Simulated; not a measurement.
Runs of the program on Si. It takes space group P6/mmm (No. 191, hexagonal). Conventional cell: a = 2.621 Å, b = 2.621 Å, c = 2.466 Å, α = 90.00°, β = 90.00°, γ = 120.00°. Around Si (site symmetry 6/mmm) lie 8 Si at 2.47 to 2.62 Å. This isn't the form of Si at room conditions, which is diamond.

```csv
task,level,cell,cutoff (eV),points for each segment of the path,gap on the mesh (eV),pressure (GPa),relaxed volume (Å³/atom)
relaxation of cell and atoms,BLYP,relaxed,420,-,none,0.0,16.30
band structure,LDA,as given,420,14,none,(a),-
band structure,PBEsol,as given,420,14,none,0.5,-
relaxation of cell and atoms,RPBE,relaxed,420,-,none,0.0,15.25
band structure,revPBE,as given,420,14,none,4.2,-
band structure,r2SCAN,as given,500,14,none,(b),-
relaxation of cell and atoms,revPBE,relaxed,420,-,none,0.0,(c)
band structure,RPBE,as given,420,14,none,4.6,-
```

Alike in all rows: potentials or basis built-in PAW; no spin polarisation; k mesh 12 × 12 × 11; smearing fermi-dirac 0.05 eV.

Q: Estimate the missing entries.

A: (a) -1.0; (b) 1.9; (c) 15.20.

Caveats: the PAW data sets come from PBE, with cores solved anew for the run's functional, which leaves a small shift of forces and pressure; the plane-wave basis is chosen anew once the cell has moved, so the energies of steps on either side of that aren't comparable (some runs).

A gap of «none» marks a metal or a gap under the smearing width.

Runs at the PBE level aren't shown here.

Run times: 8 timed runs behind this needed 0.95 to 4.5 s of wall time each (median 1.7 s), on 2 threads of Arm Neoverse V1. Of these: RPBE band structure, 0.95 s; revPBE band structure, 0.98 s; PBEsol band structure, 1.3 s; r2SCAN band structure, 2.1 s; RPBE cell relaxation, 2.7 s; BLYP cell relaxation, 4.5 s. Each time covers all that its run computed. The hosts were shared with other jobs. The program was a development build.
